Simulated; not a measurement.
# HfN (Fm-3m): a series of runs

The runs below take HfN through band structure, with PBEsol.

All numbers are computed with an electronic-structure code; they aren't measurements. Logs are shortened: lines on timing, memory, paths and dates and some standing lists are left out, and cuts for length are marked.

## 1. The structure

It takes space group Fm-3m (No. 225, cubic). The conventional cell has a = 4.512 Å, b = 4.512 Å, c = 4.512 Å, α = 90.00°, β = 90.00°, γ = 90.00°. Hf (site symmetry m-3m) is surrounded by 6 N at 2.26 Å. N (site symmetry m-3m) is surrounded by 6 Hf at 2.26 Å.

## 2. Band structure, PBEsol

input.yaml reads:

```yaml
crystal:
  lattice:
    - [0.0, 2.256, 2.256]
    - [2.256, 0.0, 2.256]
    - [2.256, 2.256, 0.0]
  atoms:
    - { symbol: Hf, position: [0.0, 0.0, 0.0] }
    - { symbol: "N", position: [0.5, 0.5, 0.5] }
kpoints:
  mp_grid: { grid: [10, 10, 10] }
  band_path:
    path:
      - [0.0, 0.0, 0.0]
      - [0.5, 0.0, 0.5]
      - [0.5, 0.25, 0.75]
      - [0.375, 0.375, 0.75]
      - [0.0, 0.0, 0.0]
      - [0.5, 0.5, 0.5]
      - [0.625, 0.25, 0.625]
      - [0.5, 0.25, 0.75]
    npoints: 6
scf:
  occupations: { method: fermi_dirac, width: 0.05 }
hamiltonian:
  xc: pbesol
  pseudopotentials: { kind: all_electron, lapw: { basis_error: 0.001 } }
output:
  forces: true
  stress: true
  eigenvalues: true
```

Potentials or basis: all-electron LAPW, scalar-relativistic.

On the command line:

```bash
$ dft run input.yaml --threads 1 --pin off --max-ram 3072MiB --backend cpu --events-out ev --progress --plain --runs-dir out
```

Output:

```text
Warning: RAYON_NUM_THREADS=1 ignored (pool sized by the plan → 1); use --threads N
LAPW: plane waves up to 9.493 Å⁻¹, error target 1.0e-3 eV per atom; small_component_spin mean_spin; N in spheres of 0.953 Å, 7 of its electrons in bands, Dirac shells []; Hf in spheres of 1.303 Å, 42 of its electrons in bands, Dirac shells [] (how accurate: hamiltonian.pseudopotentials.lapw.basis_error, Limitations)
Engine: dft, x86_64-unknown-linux-gnu
Pseudopotentials: kind: all_electron
Pseudopotential: Hf, LAPW, valence charge 42, lapw/all_electron/scalar/gaussian/Hf, Koelling and Harmon's equation, gaussian nucleus
Pseudopotential: N, LAPW, valence charge 7, lapw/all_electron/scalar/gaussian/N, Koelling and Harmon's equation, gaussian nucleus
Functional definition: PBEsol
  exchange = pbesol_x
  correlation = pbesol_c
Crystal: 2 atoms, lattice volume = 22.964 Å³
Basis set: ecut = 343.36838559432977 eV, 331 PW (Γ), exchange–correlation at level 2
Bands: 30, of which v1, the nominal top of the filled ones, is band 25 counted from 1 (24 counted from 0)
Symmetry: 48 space group operations
Space group: Fm-3m (ITA 225), of the structure as read, at distance tolerance 2.8e-5 Å
k-points: 47 of 1000
Non-local potential: Hf, projectors of the file, none
Non-local potential: N, projectors of the file, none
Initial density: superposition of atomic densities (chi_scale 0.1, normalization cell, long waves kept (reshape's long-wave potential 0.00 eV rms))
Initial wavefunctions: plane waves of lowest kinetic energy (no species holds an atomic orbital)
Functional: x = pbesol(κ = 0.804, μ = 0.12345679012345678), c = pbesol(β = 0.046)
iter 1 solved again at ethr=8.81e-3 eV; its pass at ethr=1.00e-1 eV (dr2=4.31e0 eV) is discarded
SCF iter   1: F=—  HF=-411617.110531 eV  |F-HF|=—  |Δ(HF+E_count)|=         —  Δρ=1.21e-1  dr2=4.31e0  ethr=8.81e-3  ⟨swp⟩=2.0  Hψ=8764  notcnv=0
preconditioner: auto → none  [insulator: Δε(μ)=0.160 eV  Ē_g=19.171 eV  σ=0.050 eV  W_gap=0.58  n_scr=14 (ndim 8)  ℏωp=41.7 eV  f_vac=0.000  D(μ)=0.36/eV (n_scr^D=0)  ε∞_Penn≈5.7]
SCF iter   2: F=—  HF=-411616.260733 eV  |F-HF|=—  |Δ(HF+E_count)|=   8.50e-1  Δρ=7.39e-2  dr2=1.39e0  ethr=8.81e-3  ⟨swp⟩=3.0  Hψ=4235  notcnv=0
iter 3 solved again at ethr=1.16e-4 eV; its pass at ethr=2.84e-3 eV (dr2=5.68e-2 eV) is discarded
SCF iter   3: F=—  HF=-411615.302257 eV  |F-HF|=—  |Δ(HF+E_count)|=   9.58e-1  Δρ=1.44e-2  dr2=5.69e-2  ethr=1.16e-4  ⟨swp⟩=2.0  Hψ=7168  notcnv=0
SCF iter   4: F=—  HF=-411615.295727 eV  |F-HF|=—  |Δ(HF+E_count)|=         —  Δρ=1.32e-3  dr2=3.18e-4  ethr=1.16e-4  ⟨swp⟩=2.0  Hψ=4367  notcnv=0
the basis was enlarged: its passes take 254.2 KiB over the memory plan, 1 of 1 planned eigensolver slots
SCF iter   5: F=—  HF=-411615.287237 eV  |F-HF|=—  |Δ(HF+E_count)|=   8.49e-3  Δρ=2.90e-3  dr2=2.59e-3  ethr=6.49e-7  ⟨swp⟩=3.0  Hψ=4674  notcnv=0
SCF iter   6: F=—  HF=-411615.286104 eV  |F-HF|=—  |Δ(HF+E_count)|=   1.13e-3  Δρ=3.19e-4  dr2=2.89e-5  ethr=6.49e-7  ⟨swp⟩=3.0  Hψ=4385  notcnv=0
SCF iter   7: F=—  HF=-411615.286099 eV  |F-HF|=—  |Δ(HF+E_count)|=   5.12e-6  Δρ=2.43e-5  dr2=4.22e-8  ethr=5.90e-8  ⟨swp⟩=2.0  Hψ=4217  notcnv=0
SCF iter   8: F=-411615.286099 eV  HF=-411615.286099 eV  |F-HF|=9.90e-10  |Δ(HF+E_count)|=   1.30e-7  Δρ=2.28e-6  dr2=5.30e-10  ethr=8.61e-11  ⟨swp⟩=2.9  Hψ=4269  notcnv=0
SCF 1 converged in 8 iterations: F = -411615.286099 eV  dr2 = 5.30e-10
NSCF: frozen V_eff on 43 k-points
SCF converged after 8 iterations
Free energy (F): -411615.286099 eV
Harris-Foulkes:  -411615.286099 eV  (|F-HF|=9.90e-10)
Internal energy: -411615.279790 eV  (E = F + TS)
E sigma→0 (E₀):  -411615.282945 eV
Entropy (-TS):   -0.006309 eV (-3.154 meV/atom)
Fermi energy:    24.191902 eV
--- Per-component energies (eV) ---
  E_band       = -4385.469477
  E_kinetic    = 457784.565245
  E_xc         = -8475.269161
  E_electrostatic = -860924.575874  (all electrons and nuclei)
  E_smearing   = -0.006309  (= −TS)
  E_closure    = 0.000000  (closes the sum)
  E_atoms      = -411595.030029  (free atoms, spherical and without spin; not in F)
  Σ components = -411615.286099   (vs F -411615.286099, Δ=0.00e0)
  Basis errors (estimates in eV, not in F): energy 3.2e-4 per atom: plane waves 2.9e-4 (1.6e-4 summed), levels above the bands 1.2e-80, relativity 4.2e-8, radial functions 2.9e-5, core shells 5.0e-7; eigenvalues (radial functions only) 5.6e-6; not estimated: angular momenta, meshes, grids; target (lapw.basis_error) 1.0e-3; muffin-tin radii N 0.953 Å, Hf 1.303 Å
--- Forces (eV/Å), atoms counted from 1 ---
  atom   1  Hf     0.00000000     0.00000000     0.00000000
  atom   2  N      0.00000000    -0.00000000     0.00000000
  max |Σ_I F_I| component: 2.63e-30 eV/Å
--- Stress (GPa, compression-positive) ---
       -1.870867       0.000000      -0.000000
        0.000000      -1.870867       0.000000
       -0.000000       0.000000      -1.870867
  P = ⅓ Tr σ = -1.8709 GPa (-18.709 kbar)
--- Band table (eV; the first three rows and the last of 47) ---
  k-point 0: bands = ["-352.0652", "-349.5616", "-349.5616", "-349.5616", "-177.6470", "-177.6470", "-177.6442", "-177.6442", "-177.6442", "-38.4851", "-6.8897", "-6.8897", "-6.8897", "6.6760", "11.5566", "11.5566", "11.5566", "11.5917", "11.6932", "11.6932", "11.6932", "21.2514", "21.2514", "21.2514", "23.7614", "23.7614", "23.7614", "25.9664", "26.0886", "26.0886"]
  k-point 1: bands = ["-352.0652", "-349.5616", "-349.5616", "-349.5616", "-177.6470", "-177.6470", "-177.6442", "-177.6442", "-177.6442", "-38.4792", "-6.9931", "-6.8983", "-6.8983", "6.9037", "11.5590", "11.5652", "11.5652", "11.5968", "11.6859", "11.6859", "11.6934", "20.3065", "20.6777", "20.6777", "24.0148", "24.0971", "24.0971", "26.6680", "26.8430", "26.8430"]
  k-point 2: bands = ["-352.0652", "-349.5616", "-349.5616", "-349.5616", "-177.6470", "-177.6470", "-177.6442", "-177.6442", "-177.6442", "-38.4635", "-7.2533", "-6.9206", "-6.9206", "7.5105", "11.5736", "11.5884", "11.5884", "11.6116", "11.6682", "11.6682", "11.6942", "18.6125", "19.6391", "19.6391", "24.4231", "24.9252", "24.9252", "28.1134", "28.5288", "28.5288"]
  k-point 46: bands = ["-352.0652", "-349.5616", "-349.5616", "-349.5616", "-177.6470", "-177.6470", "-177.6442", "-177.6442", "-177.6442", "-38.4014", "-7.5378", "-7.3838", "-7.2423", "8.3024", "11.6092", "11.6186", "11.6232", "11.6447", "11.6467", "11.6713", "11.7037", "18.2149", "18.6325", "18.7835", "24.1296", "26.4810", "29.5776", "29.7333", "30.4540", "34.1158"]
```

Run time: 13 s. Hardware: 1 thread of AMD EPYC 7R43 (Zen 3), shared host; peak memory 0.38 GiB.

Results:

```yaml
Free_energy: -411615.2861 eV
Pressure: -1.9 GPa
Band_gap_along_the_path: none (metal or under the smearing width)
```

Levels at the corners of the path, in eV from the Fermi level:
```csv
point,band 21,band 22,band 23,band 24,band 25,band 26,band 27,band 28,band 29,band 30
Γ,-12.50,-2.94,-2.94,-2.94,-0.43,-0.43,-0.43,1.77,1.90,1.90
X,-12.52,-5.46,-3.91,-3.65,-3.65,4.06,5.53,5.53,5.59,7.94
W,-12.48,-6.18,-5.52,-5.52,1.10,1.10,5.54,5.55,6.13,10.43
K,-12.50,-6.39,-5.58,-4.98,-0.89,3.86,4.44,6.03,6.64,8.90
Γ,-12.50,-2.94,-2.94,-2.94,-0.43,-0.43,-0.43,1.77,1.90,1.90
L,-12.35,-8.99,-6.27,-6.27,3.24,3.67,3.67,4.41,8.85,8.85
U,-12.50,-6.39,-5.58,-4.98,-0.89,3.86,4.44,6.03,6.64,8.90
W,-12.48,-6.18,-5.52,-5.52,1.10,1.10,5.54,5.55,6.13,10.43
```

Caveat: spin-orbit coupling is left out, which moves the levels of the heavy elements.

## 3. Band structure, PBEsol

input.yaml, as its differences from that of step 2:

```diff
@@ -25,3 +25,6 @@
   xc: pbesol
-  pseudopotentials: { kind: all_electron, lapw: { basis_error: 0.001 } }
+  pseudopotentials:
+    kind: all_electron
+    lapw: { basis_error: 0.001 }
+    relativity: none
 output:
```

Potentials or basis: all-electron LAPW, non-relativistic.

On the command line:

```bash
$ dft run input.yaml --threads 1 --pin off --max-ram 3072MiB --backend cpu --events-out ev --progress --plain --runs-dir out
```

Run time: 15 s. Hardware: 1 thread of AMD EPYC 7R43 (Zen 3), shared host; peak memory 0.38 GiB.

The run converged. Its results:

- Free energy: -391191.3604 eV
- Pressure: 11.7 GPa
- Band gap along the path: none (metal or under the smearing width)

Levels at the corners of the path, in eV from the Fermi level:
```
point  band 24  band 25  band 26  band 27  band 28  band 29
    Γ    -2.63    -2.63    -0.56    -0.56    -0.56     1.67
    X    -3.92    -3.12    -3.12     3.74     5.14     5.14
    W    -4.85    -4.85     1.08     1.08     5.15     5.30
    K    -4.79    -4.65    -0.79     3.74     4.11     5.92
    Γ    -2.63    -2.63    -0.56    -0.56    -0.56     1.67
    L    -6.10    -6.10     3.28     3.41     3.41     5.17
    U    -4.79    -4.65    -0.79     3.74     4.11     5.92
    W    -4.85    -4.85     1.08     1.08     5.15     5.30
```

Caveat: relativity is left out, which matters for the heavier elements; spin-orbit coupling is left out, which moves the levels of the heavy elements.

[end of part 1 of 2]
